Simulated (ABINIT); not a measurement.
**TiS2: single point with PBE**

TiS2:

```
CELL_PARAMETERS angstrom
3.41200 0.00000 0.00000
-1.70600 2.95488 0.00000
0.00000 0.00000 5.69500
ATOMIC_POSITIONS crystal
Ti 0.00000 0.00000 0.00000
S 0.66667 0.33333 0.75000
S 0.33333 0.66667 0.25000
```

```
Program                                         : ABINIT 10.8.3 (patched build)
Task                                            : single point
Functional                                      : PBE
Potentials or basis                             : JTH PAW PBE v2.0
Cutoff                                          : 544 eV
k mesh                                          : 12 × 12 × 6
Occupations                                     : fermi-dirac, width 0.05 eV
Spin                                            : no spin polarisation
Fine-grid cutoff                                : 1088.46 eV
Exchange and correlation inside the PAW spheres : full angular mesh (pawxcdev 0, this build's default; the released program takes 1)
```

The pressure is 0.4 GPa and the largest force is 0.132 eV/Å. The band gap on the k mesh is none (metal or under the smearing width). The valence electrons inside the program's atomic spheres are Ti 10.13; S 3.58.

Forces on the atoms (eV/Å):
```
Ti   0.000  0.000  0.000
S    0.000  0.000  0.132
S    0.000  0.000 -0.132
```

Stress tensor (GPa, compression positive):
```
0.16 0.00 0.00
0.00 0.16 0.00
0.00 0.00 1.01
```

Levels at points of the mesh, in eV from the Fermi level:
```csv
k point,band 8,band 9,band 10,band 11,band 12,band 13,band 14,band 15,band 16
"(0.00, 0.00, 0.00)",-2.76,-2.76,-0.02,0.08,0.08,0.50,0.50,0.91,3.44
"(0.50, 0.00, 0.00)",-3.69,-2.89,-2.63,-2.62,-1.57,0.22,1.53,1.93,3.68
"(0.00, 0.00, 0.50)",-2.72,-2.72,-2.43,-0.10,-0.10,0.48,0.48,1.50,3.74
"(0.50, 0.00, 0.50)",-4.46,-2.80,-2.80,-1.25,-1.24,-0.05,1.52,1.90,3.35
```

Run time: 2.4 min on 1 thread of Arm Neoverse V1, on a shared host, peak memory 0.2 GiB.
